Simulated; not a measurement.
## HgS under changes of volume

One of the cells (25.047 Å³/atom); the others are scaled copies at fixed shape and fractional positions:

```
CELL_PARAMETERS angstrom
0.00000 2.92585 2.92585
2.92585 0.00000 2.92585
2.92585 2.92585 0.00000
ATOMIC_POSITIONS crystal
Hg 0.00000 0.00000 0.00000
S 0.75000 0.75000 0.75000
```

Measurements of this composition are mostly on another form, of space group No. 152.

| Item | Value |
| --- | --- |
| Program | unnamed code |
| Functional | LDA |
| Potentials or basis | all-electron LAPW, scalar-relativistic |
| Cutoff | 249 eV (chosen from the basis error) |
| Basis error allowed | 0.001 eV/atom |
| k mesh | 8 × 8 × 8 |
| Occupations | fermi-dirac, width 0.05 eV |
| Spin | no spin polarisation |

| volume (Å³/atom) | energy over the lowest point (meV/atom) | pressure (GPa) |
| --- | --- | --- |
| 23.544 | 9.38 | 3.1 |
| 24.045 | 2.26 | 1.5 |
| 24.546 | 0.00 | 0.0 |
| 25.047 | 2.04 | -1.3 |
| 25.548 | ? | ? |
| 26.049 | 17.13 | -3.5 |
| 26.550 | 29.37 | -4.4 |

Question: What does the run at 25.548 Å³/atom give?

Answer: Energy over the lowest point 7.90 meV/atom; pressure -2.4 GPa.

Worked out: A Birch-Murnaghan fit of order 3 (a polynomial in V^(-2/3)) to the other rows has its minimum at 24.55 Å³/atom with B0 = V·E''(V) = 67 GPa and B' = 4.9. It gives 7.89 meV/atom at 25.548 Å³/atom, against the run's 7.90, and -dE/dV = -2.4 GPa, against -2.4.

Energies are extrapolated to zero smearing.

The runs don't all hold the same shells in valence.

Timing: 7 timed runs behind this (LDA single point; inputs of 2 atoms) took 20 to 29 s of wall time each (median 26 s), on one thread of AMD EPYC 7R43 (Zen 3). Launch command: `dft run input.yaml --threads 1 --pin off --max-ram 3072MiB --backend cpu --events-out ev --progress --plain --runs-dir out`. The hosts were shared, so the times are rough. The program was a development build.
